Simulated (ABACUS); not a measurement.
Runs of ABACUS 3.10.1 on Zr. It takes space group Im-3m (No. 229, cubic). The conventional cell has a = 3.620 Å, b = 3.620 Å, c = 3.620 Å, α = 90.00°, β = 90.00°, γ = 90.00°. Zr (site symmetry m-3m) is surrounded by 8 Zr at 3.14 Å. This isn't the form of Zr at room conditions, which is hcp.

```tsv
level	gap on the mesh (eV)	pressure (GPa)	relaxed volume (Å³/atom)
PBEsol	none	0.0	(a)
RPBE	none	0.0	23.76
LDA	none	0.0	21.16
WC	none	0.0	(b)
SCAN	none	0.0	23.17
r2SCAN	none	0.0	23.53
```

Alike in all rows: task relaxation of cell and atoms; potentials or basis SG15 ONCV 1.2 PBE, plane waves; no spin polarisation; cell relaxed; k mesh 7 × 7 × 7; cutoff (eV) 898; smearing fermi-dirac 0.05 eV.

Question: Fill in the values left out.

Answer: (a) 21.91; (b) 21.97.

Caveats: the potentials were made for another functional, which shifts forces and pressure; the volume moved by -11 % from the deposited cell, more than functionals usually miss (some runs).

A k mesh can miss the band edges, and the runs leave out spin-orbit coupling on Zr.

A gap of «none» marks a metal or a gap under the smearing width.

Runs at the PBE level aren't shown here.

Wall-clock times: WC cell relaxation, 4 s; RPBE cell relaxation, 4.5 s; PBEsol cell relaxation, 4.8 s; LDA cell relaxation, 5.9 s; r2SCAN cell relaxation, 13 s; SCAN cell relaxation, 14 s. They ran on 4 MPI ranks of Intel Xeon Platinum 8375C (Ice Lake). The times give a sense of scale, and aren't a controlled comparison. The hosts were shared with other jobs.
